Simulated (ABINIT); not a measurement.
Here is an ABINIT 10.8.3 (patched build) calculation.

File run.abi:

```
# Datasets: one volume each
ndtset 7
getwfk -1
scalecart1 3*0.9795861087
scalecart2 3*0.9864848297
scalecart3 3*0.9932883884
scalecart4 3*1.0000000000
scalecart5 3*1.0066227096
scalecart6 3*1.0131594038
scalecart7 3*1.0196128224

# Pseudopotentials
pp_dirpath "./"
pseudos "Pd.GGA_PBE-JTH.xml"

# Structure
acell 3*1.0 Angstrom
rprim
     0.0000000000     1.9465000000     1.9465000000
     1.9465000000     0.0000000000     1.9465000000
     1.9465000000     1.9465000000     0.0000000000
ntypat 1
znucl 46
natom 1
typat 1
xred
     0.0000000000     0.0000000000     0.0000000000

# Plane-wave basis
ecut 23.0
pawecutdg 45.0

# k points
kptopt 1
ngkpt 12 12 12
nshiftk 1
shiftk 0.0 0.0 0.0

# Exchange and correlation
ixc 15

# Bands and occupations
nband 13
occopt 3
tsmear 0.00183747

# SCF cycle
nstep 100
tolvrs 1.0e-9

# Output
iomode 3
prtwf 1
prtden 0
prteig 0
prtebands 0
enunit 1
```

Potentials or basis: JTH PAW PBE v2.0.

Run with:

```bash
$ abinit run.abi > log 2>&1
```

**Question.** Estimate the bulk modulus.

**Answer.** 158 GPa (rough).

**Question.** Estimate the equilibrium volume.

**Answer.** 15.71 Å³/atom (rough: see the caveat).

Energy against volume, from the lowest point:
```csv
volume (Å³/atom),energy (meV/atom)
13.865,133.74
14.160,90.52
14.455,57.14
14.750,32.13
15.045,14.68
15.340,4.05
15.635,0.00
```

Caveat: pressures at fixed basis lie under the slope of the energies; the minimum lies near or beyond the end of the volumes run; the PAW data sets were made with another functional, which shifts forces and pressure a little.

Cost: the RPBE equation of state behind this took 2.9 min of wall time on one thread of Arm Neoverse V2. The host was shared, so the time is rough.
